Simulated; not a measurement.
A plane-wave DFT run (scalar-relativistic PAW potentials unless the input names others): input and command.

```yaml
crystal:
  lattice:
    - [4.1118857337, 0.0, 0.0]
    - [0.0, 4.1118857337, 0.0]
    - [0.0, 0.0, 4.1118857337]
  atoms:
    - { symbol: Sr, position: [0.0, 0.0, 0.0] }
    - { symbol: Tl, position: [0.5, 0.5, 0.5] }
basis:
  ecutwfc: 420
kpoints:
  mp_grid: { grid: [16, 16, 16] }
hamiltonian:
  xc: pbe
scf:
  occupations: { method: fermi_dirac, width: 0.3 }
  n_extra_bands: 0
  max_iter: 50
output:
  forces: true
  eigenvalues: true
  stress: true
```

```bash
dft run input.yaml --threads 1 --pin off --max-ram 2560MiB --backend cpu --events-out ev --progress --plain --runs-dir out
```

What is wrong with this input?

The program refuses it, because of too few bands (scf.n_extra_bands: not typed → 0). Also changed, but not at fault: scf.occupations: {"method": "gaussian", "width": 0.15} → {"method": "fermi_dirac", "width": 0.3}. With the sound run's settings it is accepted.

Abridged log:
```
Error: inconsistent input (scf.n_extra_bands, scf.occupations.method): n_bands = 12 leaves no empty band above the 12 bands per channel that the deck's 23 electrons occupy, and the occupations search for the Fermi level (a smearing at a finite width, or tetrahedra): a level found among occupied bands alone can fill a metal as an insulator; raise scf.n_extra_bands until at least 13 bands are solved (omitted, it auto-derives to 17) (see scf.n_extra_bands in the input reference)
```